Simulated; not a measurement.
Clean, relaxed (001) surface of Si2Mo, space group I4/mmm (No. 139) (top face towards +c; atoms held fixed, by place in the list: 1, 2, 3):

```yaml
crystal:
  lattice:
    - [3.19007, 0.00000, 0.00000]
    - [0.00000, 3.19007, 0.00000]
    - [0.00000, 0.00000, 23.49082]
  atoms:
    - { symbol: Si, position: [0.00000, 0.00000, 0.36184] }
    - { symbol: Mo, position: [0.50000, 0.50000, 0.41676] }
    - { symbol: Si, position: [0.00000, 0.00000, 0.47168] }
    - { symbol: Si, position: [0.50000, 0.50000, 0.52523] }
    - { symbol: Mo, position: [0.00000, 0.00000, 0.58079] }
    - { symbol: Si, position: [0.50000, 0.50000, 0.63164] }
```

These are results of an electronic-structure code, DFT PBEsol, scalar-relativistic, plane waves, PAW, not measurements. Plane waves to 420 eV, a k mesh through Γ of 9×9×1 on the computed 6-atom cell and Gaussian smearing (0.10 eV); no spin polarisation. A dipole correction removes the field between periodic images along c.

E_ads counts from the clean slab and the free adsorbate (spin-polarised where it has unpaired electrons); negative means bound. With the adsorbate the cell is lengthened along c to keep the vacuum.

(1) Pt (atom) is put on the top face (one adsorbate per 10.2 Å²) at each of these sites and relaxed. Order them from strongest to weakest binding.
A. top (Si) at (0.50, 0.50)
B. bridge (Si-Si) at (0.00, 0.50)
C. hollow (over Mo) at (0.00, 0.00)

Each end is the local minimum or symmetric point that its start leads to. The slab is only 6.5 Å thick, so the energies aren't converged with thickness.

The adsorbed runs have no spin polarisation, so weakly bound open-shell ends lie too high.

Answers

(1) C (-6.98 eV), B (-6.73 eV), A (-5.71 eV).

Wall-clock times, where recorded: PBEsol relaxation (4 runs, 6 to 7 atoms), 15 to 29 s each on 1 to 2 threads; PBEsol cell relaxation (3 atoms), 3.2 min on one thread; PBEsol single point, 7.2 min on one thread. They ran on various Arm Neoverse and Intel Xeon processors (where recorded). The times give a sense of scale, and aren't a controlled comparison. Some hosts were shared, so the times are rough. The program was a development build.
